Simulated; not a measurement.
ZnSiP2:

```xyz
8
Lattice="-2.6867 2.6867 5.2300 2.6867 -2.6867 5.2300 2.6867 2.6867 -5.2300" Properties=species:S:1:pos:R:3 pbc="T T T"
Zn    0.0000    2.6867    2.6150
Zn    0.0000    0.0000    0.0000
P     1.3434   -1.2504    3.9225
P     1.3434    3.9371   -1.3075
P     1.2504    1.3434    6.5375
P     1.4363    1.3434    1.3075
Si    2.6867    0.0000    2.6150
Si    0.0000    0.0000    5.2300
```

The cell is a database's computed one.

Base run:

- Program: an electronic-structure code
- Functional: PBE
- Potentials or basis: all-electron LAPW, scalar-relativistic
- Cutoff: 255 eV (chosen from the basis error)
- Basis error allowed: 0.002 eV/atom
- k mesh: 7 × 7 × 7
- Occupations: fermi-dirac, width 0.05 eV
- Spin: no spin polarisation

Its results: band gap on the k mesh 1.31 eV, direct; pressure 2.2 GPa; largest force 0.056 eV/Å.

The run is repeated on the same cell with these changes: functional from PBE to PBEsol. What comes out?

Band gap on the k mesh 1.19 eV, direct; pressure -0.7 GPa; largest force 0.162 eV/Å.

PBEsol binds more tightly than PBE, so the same cell stands under less pressure.

Wall-clock times with 8 atoms in the input: PBEsol band structure, 83 s; PBE band structure, 89 s. They ran on 4 threads of Arm Neoverse V1. Each time covers all that its run computed. The hosts were shared, so the times are rough. The program was a development build.
